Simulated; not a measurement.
**Field gradients of B13C2 from run to run**

Cell of run 1: a computed structure from the Materials Project (it need not be an observed phase).

Space group R-3m:H (No. 166); a = 5.6487, c = 12.0875 Å, γ = 120.00°.

```csv
site,Wyckoff,site symmetry,x,y,z
B1,3b,-3m,0.0000,0.0000,0.5000
B2,18h,.m,0.1616,0.8384,0.6418
B8,18h,.m,0.8946,0.1054,0.1132
C,6c,3m,0.0000,0.0000,0.6188
```

One atom of each set is listed; the run and its k-mesh use a cell of 15 atoms with edges of 5.18, 5.18, 5.18 Å.

Relaxed positions (PBE, cell held):

B1 (0.0000, 0.0000, 0.5000)
B2 (0.1618, 0.8382, 0.6418)
B8 (0.8946, 0.1054, 0.1133)
C (0.0000, 0.0000, 0.6194)

All runs are DFT with the program (plane waves and PAW, scalar-relativistic unless spin–orbit coupling is named, Γ-centred meshes, Fermi–Dirac smearing where given) in this cell.

Run 1: PBE, gradients read without the response of the cores, atoms as given; 420 eV, 7×7×7 k-points, smearing 0.05 eV.
Run 2: PBE, gradients read without the response of the cores, atoms relaxed; 420 eV, 7×7×7 k-points, smearing 0.05 eV.
Run 3: r2SCAN, gradients read without the response of the cores, at the relaxed atoms; 500 eV, 7×7×7 k-points, smearing 0.05 eV.

```
run   B1 V_zz (η)   B8 V_zz (η)    C V_zz (η)
  1  -5.63 (0.00)  -0.64 (0.04)  -1.21 (0.00)
  2  -5.59 (0.00)  -0.65 (0.05)  -1.14 (0.00)
  3             ?             ?             ?
```

V_zz in 10²¹ V/m²; 3 of the 4 sets of like atoms are followed.

**Question.** Estimate the row of run 3.

**Answer.** B1: -5.76 (0.00); B8: -0.67 (0.02); C: -1.09 (0.00). It lies nearest to run 1, from whose tensors on these sites it differs by 0.13 at most (largest principal value of the difference, on B1). Taken one at a time, the functional (r2SCAN with its higher cutoff) moves the tensors on these sites by up to 0.16 (largest principal value of the change, on B1), the positions of the atoms (as given or relaxed) by 0.07 (C).

In runs 1, 2, 3 there is no gap above 0.1 eV, so the gradients can move by 10 % or more with the k-mesh. In runs 1, 3 the atoms aren't at the calculated equilibrium (largest force 0.27, 0.25 eV/Å).

Timing: 3 timed runs behind this (inputs of 15 atoms) needed 7.5 to 15 s of wall time each, on one thread of AMD EPYC 9R14 (Zen 4). Launch command: `dft run input.yaml --threads 1 --pin off --max-ram 3072MiB --backend cpu --events-out ev --progress --plain --runs-dir out`. The hosts were shared, so the times are rough. The program was a development build.
